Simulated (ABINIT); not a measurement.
## TaO2 in ABINIT: convergence with tolvrs

The system is TaO2.

```
Ta O
1.0
     5.00715    0.00000    0.00000
     0.00000    5.00715    0.00000
     0.00000    0.00000    2.87610
Ta O
2 4
Direct
  0.49116 0.49973 0.99949
  0.00750 0.00499 0.50280
  0.78559 0.77930 0.99322
  0.21989 0.22197 0.98581
  0.27969 0.71993 0.50776
  0.71224 0.27946 0.48771
```

The cell comes from a database or a generator and needn't be the stable form of this composition.

The cell isn't the ideal one: atoms moved at random, drawn with an rms of 0.05 Å.

* Program: ABINIT 10.8.3 (patched build)
* Task: single point
* Functional: BLYP
* Potentials or basis: PseudoDojo NC SR PBE v0.5 standard
* Cutoff: 1143 eV
* k mesh: 3 × 3 × 4
* Occupations: methfessel-paxton, width 0.05 eV
* Spin: no spin polarisation

These are the settings of the first run; the series varies tolvrs, with any setting tied to it.

Hardware: 1 thread of AMD EPYC 9R45 96-Core Processor (Zen 5), on a shared host.

```tsv
tolvrs	energy less the tightest run (meV/atom)	SCF cycles	CPU time (s)	peak memory (GiB)
0.01	0.00	10	85	0.14
0.001	0.00	11	94	0.14
0.0001	0.00	12	100	0.14
1e-05	0.00	13	110	0.14
1e-06	0.00	15	110	0.14
1e-08	0.00	16	140	0.14
1e-10	0.00	18	150	0.14
1e-13	0.00	21	180	0.14
```

Against the tightest run, the energy stays within 1 meV/atom from 0.01 on. The tightest run that finished is the yardstick and may itself not be fully converged.

Caveat, for the tightest run too: the k mesh is coarse (spacing up to 0.55 Å⁻¹), so the values aren't converged. The run has no spin-orbit coupling, so splittings on Ta are missing.
